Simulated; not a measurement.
Runs of the program on ZrSeS. It takes space group P3m1 (No. 156, trigonal). The conventional cell has a = 3.750 Å, b = 3.750 Å, c = 6.235 Å, α = 90.00°, β = 90.00°, γ = 120.00°. Zr (site symmetry 3m) has 3 S at 2.57 Å and 3 Se at 2.70 Å as nearest neighbours. Around Se (site symmetry 3m) lie 3 Zr at 2.70 Å. S (site symmetry 3m) is surrounded by 3 Zr at 2.57 Å. The cell comes from a database or a generator and needn't be the stable form of this composition.

```csv
task,level,U,cutoff (eV),gap on the mesh (eV),pressure (GPa),largest force (eV/Å)
density of states,PBEsol+U,Zr d U = 8 eV,213,2.40,(a),0.51
density of states,PBEsol,-,213,0.65,-2.4,0.18
density of states,PBEsol+U,Zr d U = 4 eV,213,1.31,1.0,0.12
density of states,PBEsol+U,Zr d U = 2 eV,213,0.93,-0.8,0.04
density of states,PBEsol+U,Zr d U = 6 eV,213,1.80,3.0,(b)
```

Alike in all rows: potentials or basis all-electron LAPW, scalar-relativistic; no spin polarisation; cell as given; k mesh 8 × 8 × 5; smearing fermi-dirac 0.05 eV; basis error allowed 0.002 eV/atom.

Task: Estimate the missing entries.

Result: (a) 5.2; (b) 0.31.

Caveats: an odd mesh through Γ misses points on the zone boundary, where band edges often lie; this functional lacks dispersion, which binds the layers, so the pressure and a relaxed spacing across them are unreliable; U is the effective U less J, on atomic orbitals that reach past the spheres (some runs).

A k mesh can miss the band edges, and the runs leave out spin-orbit coupling on Se, Zr.

Not every run made on this cell is shown here.

Run times: 5 timed runs behind this (inputs of 3 atoms) took 18 to 29 s of wall time each (median 28 s), on 2 threads of Intel Xeon Platinum 8259CL (Skylake/Cascade Lake). Launch command: `dft run input.yaml --threads 2 --pin off --max-ram 8192MiB --backend cpu --events-out ev --progress --plain --runs-dir out`. The hosts were shared with other jobs. The program was a development build.
